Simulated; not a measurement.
# Notes on CaPtO3

```yaml
crystal:
  lattice:
    - [3.11843, 0.00000, 0.00000]
    - [1.55921, -4.94843, 0.00000]
    - [0.00000, 0.00000, -7.33468]
  atoms:
    - { symbol: O, position: [0.91600, 0.16800, 0.75000] }
    - { symbol: O, position: [0.08400, 0.83200, 0.25000] }
    - { symbol: Ca, position: [0.25080, 0.49840, 0.75000] }
    - { symbol: Ca, position: [0.74920, 0.50160, 0.25000] }
    - { symbol: O, position: [0.62450, 0.75100, 0.95530] }
    - { symbol: O, position: [0.37550, 0.24900, 0.45530] }
    - { symbol: O, position: [0.37550, 0.24900, 0.04470] }
    - { symbol: O, position: [0.62450, 0.75100, 0.54470] }
    - { symbol: Pt, position: [0.00000, 0.00000, 0.00000] }
    - { symbol: Pt, position: [0.00000, 0.00000, 0.50000] }
```

The numbers come from plane-wave PAW DFT: PBE, no spin polarisation, 420 eV, 9×9×4 Γ-centred k points, fermi-dirac occupations (width 0.0745 eV). Nothing was relaxed.

Problem. Where is the largest force?

Solution. The largest is on O6 (and as large on other atoms): 1.06 eV/Å, components (0.00, -1.00, 0.35). It makes 129° with the line to a nearest neighbour, Pt10 at 2.01 Å.

Problem. Which orbitals make up the band edges?

Solution. Within 0.7 eV of the edges, the states project mainly on O p (55 %) and Pt d (41 %) below the gap and on Pt d (48 %) and O p (38 %) above it.

Problem. Metal or insulator? Give the gap.

Solution. The gap is 1.45 eV, indirect (the least direct gap found is 1.59 eV).

Problem. What does the stress say?

Solution. The pressure is 9.8 GPa (compression positive), so with the atoms held at these fractions the cell would first expand; the forces are large, so a full relaxation may end otherwise. The principal stresses 5.8, 9.7, 14.0 GPa differ, so its shape would change too.

Problem. Is it stable against the elements?

Solution. -1.56 eV an atom against the elements' usual phases (free molecules for gases, crystals otherwise, with no correction for O₂ or N₂), so it is bound against them; other compounds may still compete. Relaxing would lower it.

Origin: a database entry at a rescaled volume. Caveats: no spin-orbit coupling, which can shift this gap by tenths of an eV.

Run time: the run behind this (10 atoms in its input) took 91 s (wall time) on one thread (processor not recorded). The program was a development build.
